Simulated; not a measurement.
Wanted: the native input for a run.

```yaml
Task: band structure
Functional: PBE
Potentials_or_basis: NC
Cutoff: "1252 eV (not typed: the program's choice for these potentials)"
k_mesh: 10 × 10 × 5
Occupations: fermi-dirac, width 0.05 eV
Spin: no spin polarisation
Path: "[[\"G\", \"Y\", \"F\", \"L\", \"I\"], [\"I1\", \"Z\", \"F1\"], [\"Y\", \"X1\"], [\"X\", \"G\", \"N\"], [\"M\", \"G\"]]"
Points_for_each_segment_of_the_path: 14
```

Crystal: CuO (Tenorite).

```
CELL_PARAMETERS angstrom
2.34185 -1.71130 0.00000
2.34185 1.71130 0.00000
-0.85003 0.00000 5.05787
ATOMIC_POSITIONS crystal
Cu 0.50000 0.00000 0.50000
Cu 0.00000 0.50000 0.00000
O 0.41840 0.58160 0.75000
O 0.58160 0.41840 0.25000
```

The input as run:

input.yaml

```yaml
crystal:
  lattice:
    - [2.34185, -1.7113, 0.0]
    - [2.34185, 1.7113, 0.0]
    - [-0.8500274268, 0.0, 5.0578693947]
  atoms:
    - { symbol: Cu, position: [0.5, 0.0, 0.5] }
    - { symbol: Cu, position: [0.0, 0.5, 0.0] }
    - { symbol: O, position: [0.4184, 0.5816, 0.75] }
    - { symbol: O, position: [0.5816, 0.4184, 0.25] }
hamiltonian:
  xc: pbe
  pseudopotentials: { kind: nc }
kpoints:
  mp_grid: { grid: [10, 10, 5] }
  band_path:
    path:
      - [[0.0, 0.0, 0.0], [-0.5, -0.5, 0.0], [-0.5247847702, -0.5247847702, 0.3275098836], [-0.5, -0.5, 0.5], [-0.6335075857, -0.3664924143, 0.5]]
      - [[-0.3664924143, 0.3664924143, 0.5], [0.0, 0.0, 0.5], [-0.4752152298, -0.4752152298, 0.6724901164]]
      - [[-0.5, -0.5, 0.0], [-0.612731633, -0.387268367, 0.0]]
      - [[-0.387268367, 0.387268367, 0.0], [0.0, 0.0, 0.0], [-0.5, 0.0, 0.0]]
      - [[-0.5, 0.0, 0.5], [0.0, 0.0, 0.0]]
    npoints: 14
scf:
  occupations: { method: fermi_dirac, width: 0.05 }
  n_extra_bands: 10
output:
  forces: true
  stress: true
  eigenvalues: true
  fatbands: false
```

Potentials or basis: NC.

Command:

```console
$ dft run input.yaml --threads 2 --pin off --max-ram 5120MiB --backend cpu --events-out ev --progress --plain --runs-dir out
```

Results of the run:

The pressure is 5.8 GPa, the largest force is 0.253 eV/Å and the band gap on the k mesh is none (metal or under the smearing width).

Caveat: the run has no spin polarisation; semilocal functionals often make such compounds metallic where correlation or magnetic order opens a gap, which also shifts bond lengths.

Wall time 8.9 s on 2 threads of AMD EPYC 9R45 96-Core Processor (Zen 5), on a shared host, peak memory 0.8 GiB.
